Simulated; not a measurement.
Relaxed structure of CHF3 on the (111) surface of Rh, one molecule per 24.9 Å² (the molecule's atoms stand last):

```yaml
crystal:
  lattice:
    - [5.36480, 0.00000, 0.00000]
    - [-2.68240, 4.64605, 0.00000]
    - [0.00000, 0.00000, 23.95024]
  atoms:
    - { symbol: Rh, position: [0.33333, 0.16667, 0.33403] }
    - { symbol: Rh, position: [0.33333, 0.66667, 0.33403] }
    - { symbol: Rh, position: [0.83333, 0.16667, 0.33403] }
    - { symbol: Rh, position: [0.83333, 0.66667, 0.33403] }
    - { symbol: Rh, position: [0.66659, 0.33326, 0.42391] }
    - { symbol: Rh, position: [0.66654, 0.83326, 0.42375] }
    - { symbol: Rh, position: [0.16649, 0.33326, 0.42387] }
    - { symbol: Rh, position: [0.16658, 0.83319, 0.42388] }
    - { symbol: Rh, position: [0.99974, 0.49993, 0.51375] }
    - { symbol: Rh, position: [0.99952, 0.99953, 0.51374] }
    - { symbol: Rh, position: [0.50002, 0.50011, 0.51376] }
    - { symbol: Rh, position: [0.49999, 0.99975, 0.51352] }
    - { symbol: F, position: [0.43473, 0.43611, 0.64962] }
    - { symbol: C, position: [0.34727, 0.15617, 0.66072] }
    - { symbol: F, position: [0.06015, 0.99989, 0.65100] }
    - { symbol: F, position: [0.39491, 0.13255, 0.71494] }
    - { symbol: H, position: [0.46279, 0.08068, 0.63376] }
```

The calculation used DFT PBE+D3(BJ), scalar-relativistic, plane waves, PAW. Settings: cutoff 420 eV, Γ-centred mesh 4×4×1 on the computed 17-atom cell, Gaussian smearing of 0.10 eV; no spin polarisation. A dipole correction removes the field between periodic images along c.

The slab and the molecular layer are also computed alone at these places.

**Question.** How does the adsorption energy per molecule split into interaction and deformation?

**Answer.** E_ads = -0.265 eV: interaction of the rigid parts -0.222 eV, deformation of the slab +0.005 eV, deformation of the molecule with its lateral interactions -0.049 eV.

**Question.** How much charge moves across the plane at z = 13.74 Å, midway between slab and molecule?

**Answer.** About 0.02 electrons a cell move down to the slab; half the integral of |Δρ| is 0.08 e.

**Question.** How does the density difference (whole less rigid parts, positive where electrons gather), summed over the plane, run along c?

**Answer.** (z (Å), Δρ (e/Å)): (6.06, 0.000), (6.21, 0.000), (6.51, 0.000), (6.65, -0.001), (6.80, -0.001), (7.10, -0.001), (7.24, -0.001), (7.39, 0.000), (7.69, 0.002), (7.84, 0.000), (7.98, -0.002), (8.28, 0.002), (8.43, 0.001), (8.57, 0.000), (8.72, -0.001), (9.02, -0.001), (9.17, 0.000), (9.31, 0.001), (9.61, 0.000), (9.76, -0.002), (9.91, -0.001), (10.20, 0.004), (10.35, 0.000), (10.50, -0.002), (10.79, -0.001), (10.94, -0.001), (11.09, -0.001), (11.38, -0.001), (11.53, -0.001), (11.68, 0.001), (11.98, 0.007), (12.12, 0.004), (12.27, -0.004), (12.57, 0.013), (12.71, 0.021), (12.86, 0.022), (13.01, 0.020), (13.31, 0.012), (13.45, 0.009), (13.60, 0.007), (13.90, 0.006), (14.04, 0.006), (14.19, 0.005), (14.49, -0.001), (14.64, -0.005), (14.78, -0.012), (15.08, -0.025), (15.23, -0.027), (15.38, -0.018), (15.67, 0.001), (15.82, -0.007), (15.97, -0.009), (16.26, -0.006), (16.41, -0.004), (16.56, -0.003), (16.85, -0.001), (17.00, -0.001), (17.15, -0.001), (17.30, -0.001), (17.59, 0.000), (17.74, 0.000), (17.89, 0.000), (18.18, 0.000), (18.33, 0.000), (18.48, 0.000), (18.78, 0.000), (18.92, 0.000), (19.07, 0.000), (19.37, 0.000), (19.52, 0.000)

Spin polarisation was left out, and a magnetic state may lie lower.

Wall-clock times, where recorded: PBE+D3(BJ) cell relaxation, 2.8 s; PBE+D3(BJ) single point (3 runs, 5 to 17 atoms), 3.4 to 29 s each; PBE+D3(BJ) relaxation (4 runs, 5 to 17 atoms), 15 s to 35 min each. They ran on 4 threads of various Arm Neoverse and Intel Xeon processors. Launch command of the longest: `dft run input.yaml --threads 4 --pin off --max-ram 10240MiB --backend cpu --events-out ev --progress --plain --runs-dir out`. The times give a sense of scale, and aren't a controlled comparison. The hosts were shared, so the times are rough. The program was a development build.
